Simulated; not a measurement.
Crystal: CdCl2.

```
Cd Cl
1.0
     1.92500    1.11140    5.82000
    -1.92500    1.11140    5.82000
     0.00000   -2.22280    5.82000
Cd Cl
1 2
Cartesian
  0.0000 0.0000 0.0000
  0.0000 0.0000 13.0950
  0.0000 0.0000 4.3650
```

Below is the output of the program for this cell. Logs are shortened: lines on timing, memory, paths and dates and some standing lists are left out, and cuts for length are marked.

```text
Warning: RAYON_NUM_THREADS=2 ignored (pool sized by the plan → 2); use --threads N
LAPW: plane waves up to 7.476 Å⁻¹, error target 2.0e-3 eV per atom; Dirac's equation on spinors; Cl in spheres of 1.184 Å, 15 of its electrons in bands; Cd in spheres of 1.472 Å, 20 of its electrons in bands (how accurate: hamiltonian.pseudopotentials.lapw.basis_error, Limitations)
Engine: dft, aarch64-unknown-linux-gnu
Pseudopotentials: kind: all_electron
Pseudopotential: Cd, LAPW, valence charge 20, lapw/all_electron/dirac/gaussian/Cd, Dirac's equation, gaussian nucleus
Pseudopotential: Cl, LAPW, valence charge 15, lapw/all_electron/dirac/gaussian/Cl, Dirac's equation, gaussian nucleus
Functional definition: PBEsol
  exchange = pbesol_x
  correlation = pbesol_c
[... 46 lines left out ...]
  E_atoms      = -177276.401196  (free atoms, spherical and without spin; not in F)
  Σ components = -177284.789600   (vs F -177284.789600, Δ=0.00e0)
  Basis errors (estimates in eV, not in F): energy 9.1e-4 per atom: plane waves 8.3e-4 (4.9e-4 summed), levels above the bands 1.3e-72, relativity 4.8e-8, radial functions 7.2e-5, core shells 9.3e-8; eigenvalues (radial functions only) 2.0e-5; not estimated: angular momenta, meshes, grids; target (lapw.basis_error) 2.0e-3; muffin-tin radii Cl 1.184 Å, Cd 1.472 Å
--- Forces (eV/Å), atoms counted from 1 ---
  atom   1  Cd     0.00000000     0.00000000     0.00000000
  atom   2  Cl     0.00000000    -0.00000000    -0.32021968
  atom   3  Cl     0.00000000     0.00000000     0.32021968
  max |Σ_I F_I| component: 2.31e-18 eV/Å
--- Stress (GPa, compression-positive) ---
       -1.473035       0.000000       0.000000
        0.000000      -1.473035      -0.000000
        0.000000      -0.000000      -1.160628
  P = ⅓ Tr σ = -1.3689 GPa (-13.689 kbar)
--- Band table (eV; the first three rows and the last of 32) ---
  k-point 0: bands = ["-239.2775", "-239.2775", "-239.2775", "-239.2775", "-179.6236", "-179.6236", "-179.6236", "-179.6236", "-177.9379", "-177.9379", "-177.9379", "-177.9379", "-177.9233", "-177.9233", "-177.9233", "-177.9233", "-95.4863", "-95.4863", "-60.6645", "-60.6645", "-54.8248", "-54.8248", "-54.8231", "-54.8231", "-9.1899", "-9.1899", "-8.4530", "-8.4530", "-2.2620", "-2.2620", "-2.1749", "-2.1749", "-1.6895", "-1.6895", "-1.4119", "-1.4119", "-1.4018", "-1.4018", "1.4553", "1.4553", "3.8507", "3.8507", "3.9651", "3.9651", "4.3041", "4.3041", "4.3503", "4.3503", "4.3528", "4.3528", "7.8285", "7.8285", "10.5180", "10.5180", "13.2969", "13.2969", "13.5640", "13.5640", "15.5596", "15.5596"]
  k-point 1: bands = ["-239.2775", "-239.2775", "-239.2775", "-239.2775", "-179.6236", "-179.6236", "-179.6236", "-179.6236", "-177.9379", "-177.9379", "-177.9379", "-177.9379", "-177.9233", "-177.9233", "-177.9233", "-177.9233", "-95.4862", "-95.4862", "-60.6646", "-60.6646", "-54.8249", "-54.8249", "-54.8234", "-54.8234", "-9.0689", "-9.0689", "-8.4632", "-8.4632", "-2.2187", "-2.2187", "-2.1205", "-2.1205", "-1.6239", "-1.6239", "-1.4144", "-1.4144", "-1.3811", "-1.3811", "1.5126", "1.5126", "3.1880", "3.1880", "3.6711", "3.6711", "3.7509", "3.7509", "4.2698", "4.2698", "4.3745", "4.3745", "8.6659", "8.6659", "11.3287", "11.3287", "12.5085", "12.5085", "13.8274", "13.8274", "15.2053", "15.2053"]
  k-point 2: bands = ["-239.2775", "-239.2775", "-239.2775", "-239.2775", "-179.6236", "-179.6236", "-179.6236", "-179.6236", "-177.9379", "-177.9379", "-177.9379", "-177.9379", "-177.9233", "-177.9233", "-177.9233", "-177.9233", "-95.4862", "-95.4862", "-60.6647", "-60.6647", "-54.8251", "-54.8251", "-54.8239", "-54.8239", "-8.8008", "-8.8008", "-8.4914", "-8.4914", "-2.1862", "-2.1862", "-1.9879", "-1.9879", "-1.5816", "-1.5816", "-1.3288", "-1.3288", "-1.3019", "-1.3019", "1.4904", "1.4904", "2.3403", "2.3403", "2.9205", "2.9205", "3.3281", "3.3281", "4.1168", "4.1168", "4.2118", "4.2118", "9.4084", "9.4084", "11.6861", "11.6861", "13.2632", "13.2632", "14.3244", "14.3244", "14.4727", "14.4727"]
  k-point 31: bands = ["-239.2775", "-239.2775", "-239.2775", "-239.2775", "-179.6236", "-179.6236", "-179.6236", "-179.6236", "-177.9379", "-177.9379", "-177.9379", "-177.9379", "-177.9233", "-177.9233", "-177.9233", "-177.9233", "-95.4863", "-95.4863", "-60.6645", "-60.6645", "-54.8248", "-54.8248", "-54.8231", "-54.8231", "-9.0032", "-9.0032", "-8.6798", "-8.6798", "-2.2599", "-2.2599", "-2.1530", "-2.1530", "-1.6639", "-1.6639", "-1.4095", "-1.4095", "-1.3817", "-1.3817", "2.0425", "2.0425", "3.1501", "3.1501", "3.7276", "3.7276", "3.8232", "3.8232", "4.4347", "4.4347", "4.4833", "4.4833", "8.9910", "8.9910", "10.5772", "10.5772", "13.6000", "13.6000", "13.8995", "13.8995", "15.3491", "15.3491"]
```

Problem. What input gives this log?

Solution. Band structure with PBEsol, spin-orbit coupling, no magnetisation. The files as run (others can give the same):

input.yaml
```yaml
crystal:
  lattice:
    - [1.925, 1.1113992682, 5.82]
    - [-1.925, 1.1113992682, 5.82]
    - [0.0, -2.2227985364, 5.82]
  atoms:
    - { symbol: Cd, position: [0.0, 0.0, 0.0] }
    - { symbol: Cl, position: [0.75, 0.75, 0.75] }
    - { symbol: Cl, position: [0.25, 0.25, 0.25] }
kpoints:
  mp_grid: { grid: [6, 6, 6] }
  band_path:
    path:
      - [0.0, 0.0, 0.0]
      - [0.5, 0.0, 0.0]
      - [0.5, 0.1909776757, -0.1909776757]
    npoints: 10
scf:
  occupations: { method: fermi_dirac, width: 0.05 }
hamiltonian:
  xc: pbesol
  pseudopotentials: { kind: all_electron, lapw: { basis_error: 0.002 } }
magnetization:
  noncollinear: true
  spin_orbit: true
output:
  forces: true
  stress: true
  eigenvalues: true
```

Potentials or basis: all-electron LAPW, relativistic spinors.
Command:
```sh
$ dft run input.yaml --threads 2 --pin off --max-ram 8192MiB --backend cpu --events-out ev --progress --plain --runs-dir out
```

Caveat: the cell's inner coordinates are idealised or old, which leaves forces on the atoms.

Run time: the PBEsol band structure with spin-orbit coupling behind this (3 atoms in its input) took 70 s on 2 threads of Arm Neoverse V2, with a peak memory of 0.55 GiB. The host was shared with other jobs. The program was a development build.
